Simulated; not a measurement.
Write the native input for the program that does the following.

```
Task                : single point
Functional          : PBEsol
Potentials or basis : all-electron LAPW, scalar-relativistic
Cutoff              : 299 eV (chosen from the basis error)
Basis error allowed : 0.002 eV/atom
k mesh              : 5 × 5 × 5
Occupations         : fermi-dirac, width 0.03 eV
Spin                : no spin polarisation
```

Ga2AsP:

```
As Ga P
1.0
     1.96511    1.13456    6.41726
    -1.96511    1.13456    6.41726
     0.00000   -2.26911    6.41726
As Ga P
1 2 1
Cartesian
  0.0000 0.0000 16.8466
  0.0000 0.0000 9.5779
  0.0000 0.0000 0.0471
  0.0000 0.0000 7.2190
```

The cell comes from a database or a generator and needn't be the stable form of this composition.

One way to write it, as run:

input.yaml

```yaml
crystal:
  lattice:
    - [1.965109438, 1.134556463, 6.4172648725]
    - [-1.965109438, 1.134556463, 6.4172648725]
    - [0.0, -2.269112926, 6.4172648725]
  atoms:
    - { symbol: As, position: [0.87506653, 0.87506653, 0.87506653] }
    - { symbol: Ga, position: [0.49750896, 0.49750896, 0.49750896] }
    - { symbol: Ga, position: [0.0024443, 0.0024443, 0.0024443] }
    - { symbol: P, position: [0.37498022, 0.37498022, 0.37498022] }
kpoints:
  mp_grid: { grid: [5, 5, 5] }
scf:
  occupations: { method: fermi_dirac, width: 0.03 }
hamiltonian:
  xc: pbesol
  pseudopotentials: { kind: all_electron, lapw: { basis_error: 0.002 } }
output:
  forces: true
  stress: true
  eigenvalues: true
```

Potentials or basis: all-electron LAPW, scalar-relativistic.

Command:

```console
$ dft run input.yaml --threads 2 --pin off --max-ram 8192MiB --backend cpu --events-out ev --progress --plain --runs-dir out
```

Results of the run:

| Item | Value |
| --- | --- |
| Pressure | -0.4 GPa |
| Largest force | 0.023 eV/Å |
| Band gap on the k mesh | 0.92 eV, direct |

Caveat: an odd mesh through Γ misses points on the zone boundary, where band edges often lie.

Wall time 22 s on 2 threads of Arm Neoverse V1, with other jobs on the host, peak memory 0.42 GiB.
